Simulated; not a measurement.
The following input was run with an electronic-structure code.

```yaml
crystal:
  lattice:
    - [5.2915, 0.0, 0.0]
    - [0.0, 6.4043, 0.0]
    - [0.0, 0.0, 4.0118]
  atoms:
    - { symbol: Te, position: [0.2181, 0.3676, 0.0] }
    - { symbol: Te, position: [0.7819, 0.6324, 0.0] }
    - { symbol: Te, position: [0.7181, 0.1324, 0.5] }
    - { symbol: Te, position: [0.2819, 0.8676, 0.5] }
    - { symbol: Ru, position: [0.0, 0.0, 0.0] }
    - { symbol: Ru, position: [0.5, 0.5, 0.5] }
basis:
  ecutwfc: 420
kpoints:
  mp_grid: { grid: [8, 6, 10] }
hamiltonian:
  xc: lda
scf:
  occupations: { method: gaussian, width: 0.02 }
output:
  forces: true
  stress: true
  eigenvalues: true
relax:
  adjacent_minimum: "off"
  f_tol: 0.01
  max_steps: 40
```

Launched with
```bash
dft run input.yaml --threads 1 --pin off --max-ram 2560MiB --backend cpu --events-out ev --progress --plain --runs-dir out
```

The calculation used DFT LDA, scalar-relativistic, plane waves, PAW.

From the run's log, abridged:

```
Warning: output.stress: scf.convergence.dr2_threshold = 1e-7 eV (the SCF's general default) is looser than the 6e-10 eV advised for a printed stress (1e-10 eV for each atom of the cell: 6). ...
Pseudopotentials: kind: paw
Pseudopotential: Te, paw, valence charge 16, recommended cutoff 420 eV (normal)
Pseudopotential: Ru, paw, valence charge 16, recommended cutoff 420 eV (normal)
Functional definition: SPW92
Crystal: 6 atoms, lattice volume = 135.953 Å³
Basis set: ecut = 420 eV, 2665 PW (Γ)
Bands: 58, of which v1, the nominal top of the filled ones, is band 48 counted from 1 (47 counted from 0)
Symmetry: 8 space group operations
Space group: Pnnm (ITA 58), of the structure as read, at distance tolerance 5.1e-5 Å
k-points: 120 of 480
Initial density: superposition of atomic densities (neutral atoms: chi_scale 0, normalization atom), corrected by the library's trained network
Initial wavefunctions: pseudopotential atomic-orbital guess
Functional: x = slater, c = lda
SCF iter   1: F=—  HF=-38827.477304 eV  |F-HF|=—  |Δ(HF+E_count)|=         —  Δρ=8.57e-3  dr2=8.81e-2  ethr=1.77e-3  ⟨swp⟩=6.8  Hψ=26192  notcnv=0  defer=16
SCF iter   2: F=—  HF=-38827.463004 eV  |F-HF|=—  |Δ(HF+E_count)|=   1.43e-2  Δρ=4.00e-3  dr2=1.94e-2  ethr=9.17e-5  ⟨swp⟩=2.0  Hψ=10605  notcnv=0  defer=432
SCF iter   3: F=—  HF=-38827.459324 eV  |F-HF|=—  |Δ(HF+E_count)|=   3.68e-3  Δρ=5.60e-4  dr2=4.27e-4  ethr=2.02e-5  ⟨swp⟩=2.1  Hψ=8277  notcnv=0  defer=440
SCF iter   4: F=—  HF=-38827.459229 eV  |F-HF|=—  |Δ(HF+E_count)|=   9.45e-5  Δρ=9.07e-5  dr2=9.23e-6  ethr=4.45e-7  ⟨swp⟩=2.0  Hψ=9209  notcnv=0  defer=440
SCF iter   5: F=-38827.459225 eV  HF=-38827.459226 eV  |F-HF|=3.02e-7  |Δ(HF+E_count)|=   3.43e-6  Δρ=1.95e-5  dr2=5.64e-7  ethr=9.61e-9  ⟨swp⟩=2.0  Hψ=12179  notcnv=0  defer=440
SCF iter   6: F=-38827.459225 eV  HF=-38827.459225 eV  |F-HF|=1.74e-8  |Δ(HF+E_count)|=   1.87e-7  Δρ=4.52e-6  dr2=3.30e-8  ethr=5.87e-10  ⟨swp⟩=7.8  Hψ=31742  notcnv=0
SCF 1 converged in 6 iterations: F = -38827.459225 eV  dr2 = 3.30e-8
relax step   1: F+E_penalty+E_count = -38827.45922537 eV  Δ(F+E_penalty+E_count) = +0.000e0 eV  max|allowed force component| = 2.719e-1 eV/Å  Δτ_max = 0.0000 Å  (6 SCF iters, dr2 threshold 2.50e-6 eV, accepted)
Initial density: handed on by an earlier stage of this run
Initial wavefunctions: those handed on with the density
SCF iter   1: F=—  HF=-38827.400211 eV  |F-HF|=—  |Δ(HF+E_count)|=         —  Δρ=5.78e-3  dr2=1.74e-2  ethr=1.70e-5  ⟨swp⟩=2.0  Hψ=26186  notcnv=0  defer=449
SCF iter   2: F=—  HF=-38827.397313 eV  |F-HF|=—  |Δ(HF+E_count)|=   2.90e-3  Δρ=2.95e-3  dr2=4.95e-3  ethr=1.70e-5  ⟨swp⟩=1.6  Hψ=6643  notcnv=0  defer=449
SCF iter   3: F=—  HF=-38827.396368 eV  |F-HF|=—  |Δ(HF+E_count)|=   9.44e-4  Δρ=2.94e-4  dr2=1.32e-4  ethr=5.16e-6  ⟨swp⟩=2.4  Hψ=8049  notcnv=0  defer=449
SCF iter   4: F=—  HF=-38827.396363 eV  |F-HF|=—  |Δ(HF+E_count)|=   4.75e-6  Δρ=8.48e-5  dr2=1.09e-5  ethr=1.38e-7  ⟨swp⟩=2.2  Hψ=9075  notcnv=0  defer=449
SCF iter   5: F=-38827.396362 eV  HF=-38827.396363 eV  |F-HF|=1.16e-7  |Δ(HF+E_count)|=   7.99e-7  Δρ=1.94e-5  dr2=5.60e-7  ethr=1.14e-8  ⟨swp⟩=3.0  Hψ=11656  notcnv=0  defer=449
SCF iter   6: F=-38827.396363 eV  HF=-38827.396363 eV  |F-HF|=1.59e-9  |Δ(HF+E_count)|=   1.93e-8  Δρ=4.79e-6  dr2=4.07e-8  ethr=5.84e-10  ⟨swp⟩=8.4  Hψ=30521  notcnv=0
SCF 2 converged in 6 iterations: F = -38827.396363 eV  dr2 = 4.07e-8
relax step   2: F+E_penalty+E_count = -38827.39636257 eV  Δ(F+E_penalty+E_count) = +6.286e-2 eV  max|allowed force component| = 5.305e-1 eV/Å  Δτ_max = 0.0881 Å  (6 SCF iters, dr2 threshold 4.62e-6 eV, rejected (line search))
SCF iter   1: F=—  HF=-38827.475577 eV  |F-HF|=—  |Δ(HF+E_count)|=         —  Δρ=4.16e-3  dr2=9.24e-3  ethr=9.53e-5  ⟨swp⟩=5.6  Hψ=19362  notcnv=0  defer=442
SCF iter   2: F=—  HF=-38827.473956 eV  |F-HF|=—  |Δ(HF+E_count)|=   1.62e-3  Δρ=2.13e-3  dr2=2.63e-3  ethr=9.62e-6  ⟨swp⟩=1.7  Hψ=8268  notcnv=0  defer=442
SCF iter   3: F=—  HF=-38827.473398 eV  |F-HF|=—  |Δ(HF+E_count)|=   5.58e-4  Δρ=1.98e-4  dr2=6.18e-5  ethr=2.74e-6  ⟨swp⟩=2.2  Hψ=8211  notcnv=0  defer=442
SCF iter   4: F=—  HF=-38827.473391 eV  |F-HF|=—  |Δ(HF+E_count)|=   7.03e-6  Δρ=5.27e-5  dr2=4.23e-6  ethr=6.43e-8  ⟨swp⟩=2.1  Hψ=8677  notcnv=0  defer=442
SCF iter   5: F=—  HF=-38827.473390 eV  |F-HF|=—  |Δ(HF+E_count)|=   3.40e-7  Δρ=1.24e-5  dr2=2.32e-7  ethr=4.41e-9  ⟨swp⟩=2.9  Hψ=12068  notcnv=0  defer=442
SCF iter   6: F=-38827.473390 eV  HF=-38827.473390 eV  |F-HF|=5.14e-9  |Δ(HF+E_count)|=   1.21e-8  Δρ=3.49e-6  dr2=2.05e-8  ethr=1.04e-10  ⟨swp⟩=11.6  Hψ=29829  notcnv=0
SCF 3 converged in 6 iterations: F = -38827.473390 eV  dr2 = 2.05e-8
relax step   3: F+E_penalty+E_count = -38827.47339028 eV  Δ(F+E_penalty+E_count) = -1.416e-2 eV  max|allowed force component| = 4.899e-3 eV/Å  Δτ_max = 0.0243 Å  (6 SCF iters, accepted)
SCF converged after 6 iterations
Free energy (F): -38827.473390 eV
Harris-Foulkes:  -38827.473390 eV  (|F-HF|=5.14e-9)
Internal energy: -38827.473390 eV  (E = F + TS)
E sigma→0 (E₀):  -38827.473390 eV
Fermi energy:    14.114315 eV
--- Per-component energies (eV) ---
  E_band       = -1141.881727
  E_kinetic    = 1766.973687
  E_local      = -7765.368254  (includes V_loc(G=0)·N_el)
  E_nonlocal   = -516.478801
  E_hartree    = 4131.683205
  E_xc         = -877.938415
  E_vxc        = -902.088695  (∫ρ·V_xc dr)
  E_paw        = -24728.666071  (= ΣΔE_a)
  E_vpaw       = -1988.281101  (= ΣTr[D̂ρ^β])
  E_aug_tail   = -0.001157  (compensation charges beyond the density's cutoff)
  E_ewald      = -10841.535598
  E_core_change = 3.858015  (= ΣΔE_core)
  E_smearing   =  0.000000  (= −TS)
--- Forces (eV/Å), atoms counted from 1 ---
  atom   1  Te     0.00489936    -0.00166629     0.00000000
  atom   2  Te    -0.00489936     0.00166629     0.00000000
  atom   3  Te     0.00489936     0.00166629     0.00000000
  atom   4  Te    -0.00489936    -0.00166629     0.00000000
  atom   5  Ru     0.00000000     0.00000000     0.00000000
  atom   6  Ru     0.00000000     0.00000000     0.00000000
--- Stress (GPa, compression-positive) ---
       -3.024632       0.000000       0.000000
        0.000000      -3.377918       0.000000
        0.000000       0.000000      -2.602233
  P = ⅓ Tr σ = -3.0016 GPa (-30.016 kbar)
--- Band table (eV; the first three rows and the last of 120) ---
  k-point 0: bands = ["-58.2050", "-58.2049", "-28.3842", "-28.3811", "-28.3116", "-28.3077", "-28.2834", "-28.2826", "-23.4437", "-23.4396", "-23.3820", "-23.3766", "-23.3637", "-23.3625", "-23.3589", "-23.3557", "-23.3513", "-23.3500", "-23.3395", "-23.3339", "-23.2793", "-23.2768", "-23.2748", "-23.2707", "-23.2614", "-23.2604", "-23.2570", "-23.2565", "-0.1284", "1.7810", "2.8176", "3.4026", "7.3389", "8.3041", "8.8483", "9.8746", "10.0609", "10.0664", "10.6602", "10.7290", "11.3692", "12.0231", "12.1374", "12.3097", "12.3737", "12.5901", "13.1300", "13.3962", "14.8268", "14.9532", "16.3009", "17.2225", "17.6538", "17.8586", "18.1061", "18.5233", "19.7144", "20.1180"]
  k-point 1: bands = ["-58.2050", "-58.2048", "-28.3841", "-28.3812", "-28.3118", "-28.3081", "-28.2835", "-28.2828", "-23.4433", "-23.4394", "-23.3820", "-23.3768", "-23.3647", "-23.3613", "-23.3588", "-23.3559", "-23.3519", "-23.3504", "-23.3390", "-23.3337", "-23.2788", "-23.2758", "-23.2746", "-23.2704", "-23.2625", "-23.2618", "-23.2567", "-23.2564", "-0.0551", "1.7943", "2.8350", "3.3878", "7.4390", "8.3435", "8.9090", "9.5473", "9.8684", "10.2506", "10.6590", "10.6850", "11.3948", "11.9915", "12.0270", "12.2196", "12.2530", "12.3462", "13.2539", "13.5951", "14.8912", "15.0272", "16.2416", "16.9748", "17.0296", "17.6056", "18.4323", "18.8054", "19.2774", "20.5806"]
  k-point 2: bands = ["-58.2049", "-58.2048", "-28.3837", "-28.3813", "-28.3124", "-28.3092", "-28.2837", "-28.2831", "-23.4421", "-23.4390", "-23.3820", "-23.3775", "-23.3655", "-23.3597", "-23.3587", "-23.3563", "-23.3537", "-23.3514", "-23.3377", "-23.3333", "-23.2776", "-23.2740", "-23.2732", "-23.2694", "-23.2657", "-23.2652", "-23.2562", "-23.2561", "0.1573", "1.8111", "2.8837", "3.3457", "7.7327", "8.4144", "9.0668", "9.1875", "9.5464", "9.8774", "10.5691", "11.1338", "11.1803", "11.3350", "11.9355", "12.0988", "12.2626", "12.3697", "13.3924", "13.6138", "14.9944", "15.2073", "15.6620", "16.5985", "16.6117", "16.9031", "18.5366", "19.0799", "19.6824", "20.9101"]
  k-point 119: bands = ["-58.2047", "-58.2047", "-28.3823", "-28.3823", "-28.3128", "-28.3128", "-28.2841", "-28.2841", "-23.4383", "-23.4383", "-23.3838", "-23.3838", "-23.3579", "-23.3579", "-23.3564", "-23.3564", "-23.3561", "-23.3561", "-23.3368", "-23.3368", "-23.2762", "-23.2762", "-23.2688", "-23.2688", "-23.2639", "-23.2639", "-23.2588", "-23.2588", "1.7217", "1.7217", "2.6139", "2.6139", "7.9094", "7.9094", "7.9203", "7.9203", "10.0987", "10.0987", "10.7874", "10.7874", "11.8781", "11.8781", "11.9109", "11.9109", "12.7058", "12.7058", "13.0071", "13.0071", "14.9251", "14.9251", "15.9473", "15.9473", "16.4322", "16.4322", "19.2505", "19.2505", "19.2940", "19.2940"]
--- Relaxed structure (3 steps of the walk, 2 accepted, 0 SCFs on fresh bases) ---
  F+E_penalty+E_count = -38827.47339028 eV   max|allowed force component| = 4.899e-3 eV/Å
  atoms:
    - { symbol: Te, position: [0.22212408, 0.36577414, 0.0] }
    - { symbol: Te, position: [0.77787591, 0.63422585, 0.0] }
    - { symbol: Te, position: [0.72212408, 0.13422585, 0.5] }
    - { symbol: Te, position: [0.27787591, 0.86577414, 0.5] }
    - { symbol: Ru, position: [0.0, 0.0, 0.0] }
    - { symbol: Ru, position: [0.49999999, 0.49999999, 0.5] }
```

The relaxation met its thresholds.

It took 3.1 min on 1 thread of Arm Neoverse V1, with other jobs on the host, peak memory 0.81 GiB.